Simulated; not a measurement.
# CrAgO2: further runs on the relaxed cell

The task here is to estimate one member of a computed series from the others.

Method: DFT PBE+U, scalar-relativistic, plane waves, PAW.

## Starting point

Symmetry: R-3m, No. 166, trigonal system. The conventional cell has a = 3.051 Å, b = 3.051 Å, c = 18.608 Å, α = 90.00°, β = 90.00°, γ = 120.00°. Cr (site symmetry -3m) is surrounded by 6 O at 2.02 Å. Ag (site symmetry -3m) is surrounded by 2 O at 2.11 Å. Around O (site symmetry 3m) lie 3 Cr at 2.02 Å and 1 Ag at 2.11 Å.

Coordinates:

```
CELL_PARAMETERS angstrom
1.52537 0.88067 6.20257
-1.52537 0.88067 6.20257
0.00000 -1.76134 6.20257
ATOMIC_POSITIONS crystal
Cr 0.50000 0.50000 0.50000
Ag 0.00000 0.00000 0.00000
O 0.11332 0.11332 0.11332
O 0.88668 0.88668 0.88668
```

This cell was relaxed beforehand with the same method: volume 12.50 Å³/atom, gap on the mesh 1.66 eV, site moments up to 2.5 μB.

Set-up of the first run:

input.yaml reads:

```yaml
crystal:
  lattice:
    - [1.5099578037, 0.8717745444, 6.1399108833]
    - [-1.5099578037, 0.8717745444, 6.1399108833]
    - [0.0, -1.7435490888, 6.1399108833]
  atoms:
    - { symbol: Cr, position: [0.5, 0.5, 0.5], spin: 2.78 }
    - { symbol: Ag, position: [0.0, 0.0, 0.0] }
    - { symbol: O, position: [0.1133172203, 0.1133172203, 0.1133172203] }
    - { symbol: O, position: [0.8866827797, 0.8866827797, 0.8866827797] }
basis:
  ecutwfc: 420
kpoints:
  mp_grid: { grid: [12, 12, 12] }
hamiltonian:
  xc: pbe
  hubbard: { sites: [{ species: Cr, l: d, u_eff: 3.7 }] }
scf:
  occupations: { method: gaussian, width: 0.02 }
output:
  forces: true
  stress: true
  eigenvalues: true
  populations: true
magnetization:
  spin_polarized: true
relax:
  adjacent_minimum: "off"
  f_tol: 0.01
  max_steps: 30
  cell: { stress_tol: 0.1, fix: [volume] }
```

On the command line:

```
> dft run input.yaml --threads 1 --pin off --max-ram 2560MiB --backend cpu --events-out ev --progress --plain --runs-dir out
```

Steps of the session up to this table: Point at V/V0 = 0.97; Volume × 1.03; The cell scaled to 0.94 of its volume; The cell scaled to 1.06 of its volume; Point at V/V0 = 0.91; Point at V/V0 = 1.10; Point at V/V0 = 0.88.

One of the session's tables, all rows but one given; the rest of the session is left out.

It belongs to the step «Energy against volume». 

| volume (Å³/atom) | energy above the lowest point (meV/atom) | pressure (GPa) | gap on the mesh (eV) | largest moment (μB) |
| --- | --- | --- | --- | --- |
| 10.998 | 96.7 | 23.18 | 1.63 | 2.42 |
| 11.373 | ? | ? | ? | ? |
| 11.748 | 21.5 | 9.71 | 1.66 | 2.48 |
| 12.123 | 5.1 | 4.46 | 1.66 | 2.50 |
| 12.498 | 0.0 | 0.00 | 1.66 | 2.53 |
| 12.873 | 4.6 | -3.79 | 1.65 | 2.56 |
| 13.248 | 17.3 | -7.01 | 1.63 | 2.58 |
| 13.748 | 44.8 | -10.54 | 1.60 | 2.62 |

Estimate the missing values for volume (Å³/atom) = 11.373.

Worked estimate for «energy above the lowest point (meV/atom)». A straight line through the neighbours (10.998, 96.7) and (11.748, 21.5) gives 96.7 + (21.5 − 96.7) × (11.373 − 10.998) / (11.748 − 10.998) = 59.1; a parabola fitted to 3 rows on both sides gives 52.0.

The run gave: energy above the lowest point (meV/atom): 51.3; pressure (GPa): 15.89; gap on the mesh (eV): 1.65; largest moment (μB): 2.45. In «energy above the lowest point (meV/atom)» the line misses by +7.8 and the parabola by +0.7.

To keep in mind: The magnetic state reached may not be the lowest one.

Wall-clock times with 4 atoms in the input, where recorded: PBE+U fixed-volume relaxation (7 runs), 5 to 6 min each; PBE+U cell relaxation, 12 min. They ran on one thread of Arm Neoverse N1. Each time covers all that its run computed. The hosts were shared, so the times are rough. The program was a development build.
